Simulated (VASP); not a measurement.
Crystal: CuO (Tenorite).

```
CELL_PARAMETERS angstrom
2.34465 -1.71340 0.00000
2.34465 1.71340 0.00000
-0.86055 0.00000 5.05944
ATOMIC_POSITIONS crystal
Cu 0.49680 0.00320 0.50000
Cu 0.00320 0.49680 0.00000
O 0.40560 0.57140 0.75370
O 0.57140 0.40560 0.25370
```

* Program: VASP 6.6.1
* Task: single point
* Functional: PBEsol
* Potentials or basis: VASP PAW PBE potentials, release 64 (Cu, O)
* Cutoff: 520 eV
* k mesh: 10 × 10 × 5
* Occupations: fermi-dirac, width 0.05 eV
* Spin: no spin polarisation

On this cell: pressure -2.0 GPa; largest force 0.756 eV/Å; band gap on the k mesh none (metal or under the smearing width).

The same run follows on a disturbed copy (atoms moved at random, drawn with an rms of 0.05 Å):

```
CELL_PARAMETERS angstrom
2.34465 -1.71340 0.00000
2.34465 1.71340 0.00000
-0.86055 0.00000 5.05944
ATOMIC_POSITIONS crystal
Cu 0.50570 0.99000 0.49524
Cu 0.01154 0.50101 0.99728
O 0.40012 0.57752 0.76099
O 0.57635 0.41408 0.25814
```

Question: What does the disturbed cell give?

Answer: The energy (extrapolated to zero smearing) moves by +19.3 meV/atom; pressure -1.2 GPa; largest force 1.582 eV/Å; band gap on the k mesh none (metal or under the smearing width).

Forces in eV/Å, atoms in the order of the input:
```
Cu  -0.212  0.231  0.852
Cu  -1.100  0.505  0.797
O    0.894 -0.803 -1.029
O    0.418  0.067 -0.619
```

Stress tensor (GPa, compression positive):
```
-0.91 -0.02 -2.17
-0.02  0.00  0.71
-2.17  0.71 -2.71
```

Caveats: the PAW data sets were made with another functional, which shifts forces and pressure a little; the run has no spin polarisation; semilocal functionals often make such compounds metallic where correlation or magnetic order opens a gap, which also shifts bond lengths.

Cost: of two timed runs behind this (PBEsol single point; inputs of 4 atoms), the shorter took 60 s of wall time and the longer 2 min, on one MPI rank of Intel Xeon 6975P-C (Granite Rapids). Launch command: `mpirun -np 1 vasp_std > vasp.out`. The hosts were shared with other jobs.
